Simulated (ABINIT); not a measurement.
A calculation with ABINIT 10.8.3 (patched build) of Ti2Ag (ASE script, Cartesian positions):

File run.py:

```python
import json, os
import numpy as np
from ase.units import GPa
from ase.calculators.abinit import Abinit, AbinitProfile
from ase.io import read

atoms = read('Ti2Ag.xyz')

profile = AbinitProfile(command='abinit', pp_paths=[os.path.abspath('pseudos')])
params = dict(
    pps='pawxml', xc='PBE',
    ecut=462.5936,
    pawecutdg=925.1871,
    pawxcdev=0,
    kptopt=1,
    ngkpt=[13, 13, 13],
    nshiftk=1,
    shiftk=[0.0, 0.0, 0.0],
    ixc=11,
    nband=22,
    occopt=3,
    tsmear=0.05,
    nstep=100,
    tolvrs=1e-09,
    prtwf=0,
    prtden=0,
)

atoms.calc = Abinit(profile=profile, directory='run', **params)
energy = atoms.get_potential_energy()
forces = atoms.get_forces()
stress = atoms.get_stress()
print(f'energy {energy:.6f} eV')
print('forces (eV/A)')
print(np.round(forces, 5))
print('stress (GPa, Voigt, tension positive)', np.round(stress / GPa, 4))
json.dump(dict(energy=energy, forces=forces.tolist(), stress=stress.tolist(), cell=atoms.cell.tolist(), frac=atoms.get_scaled_positions(wrap=False).tolist()), open('results.json', 'w'))
```

The input Ti2Ag.xyz:

```xyz
3
Lattice="-1.4726641200 1.4726641200 5.9119578700 1.4726641200 -1.4726641200 5.9119578700 1.4726641200 1.4726641200 -5.9119578700" Properties=species:S:1:pos:R:3 pbc="T T T"
Ag     0.0000000000      0.0000000000      0.0000000000
Ti     0.0000000000      0.0000000000      7.9398849894
Ti     0.0000000000      0.0000000000      3.8840307506
```

Potentials or basis: JTH PAW PBE v2.0.

Command:

```sh
$ python run.py
```

The cell comes from a database or a generator and needn't be the stable form of this composition.

Problem. Write the same calculation in another form: native input, structure from a POSCAR.

Solution. As run:

run.abi

```
# Pseudopotentials
pp_dirpath "./"
pseudos "Ag.GGA_PBE-JTH.xml, Ti.GGA_PBE-JTH.xml"

# Structure
structure "poscar:POSCAR"
natom 3

# Plane-wave basis
ecut 462.593566 eV
pawecutdg 34.0
pawxcdev 0

# k points
kptopt 1
ngkpt 13 13 13
nshiftk 1
shiftk 0.0 0.0 0.0

# Exchange and correlation
ixc 11

# Bands and occupations
nband 22
occopt 3
tsmear 0.05 eV

# SCF cycle
nstep 100
tolvrs 1.0e-9

# Output
iomode 3
prtwf 0
prtden 0
prteig 0
prtebands 0
```

File POSCAR:

```
Ti2Ag
1.0
   -1.4726641200      1.4726641200      5.9119578700
    1.4726641200     -1.4726641200      5.9119578700
    1.4726641200      1.4726641200     -5.9119578700
Ag Ti
1 2
Direct
    0.0000000000      0.0000000000      0.0000000000  Ag
    0.6715106200      0.6715106200      0.0000000000  Ti
    0.3284893800      0.3284893800      0.0000000000  Ti
```

Potentials or basis: JTH PAW PBE v2.0.

The run is started by

```bash
$ abinit run.abi > log 2>&1
```

Both were run:

|  | ASE script, Cartesian positions | native input, structure from a POSCAR |
| --- | --- | --- |
| Pressure | 2.0 GPa | 2.0 GPa |
| Largest force | 0.050 eV/Å | 0.050 eV/Å |
| Band gap on the k mesh | none (metal or under the smearing width) | none (metal or under the smearing width) |
| Valence electrons inside the program's atomic spheres | Ag 9.91; Ti 10.14 | Ag 9.91; Ti 10.14 |

Keys that steer only the numerical path or the files written may differ.

Two timed runs behind this (PBE single point; inputs of 3 atoms) needed 9.3 min of wall time each, on one thread of AMD EPYC 7R43 (Zen 3). The hosts were shared with other jobs, which can slow a run.
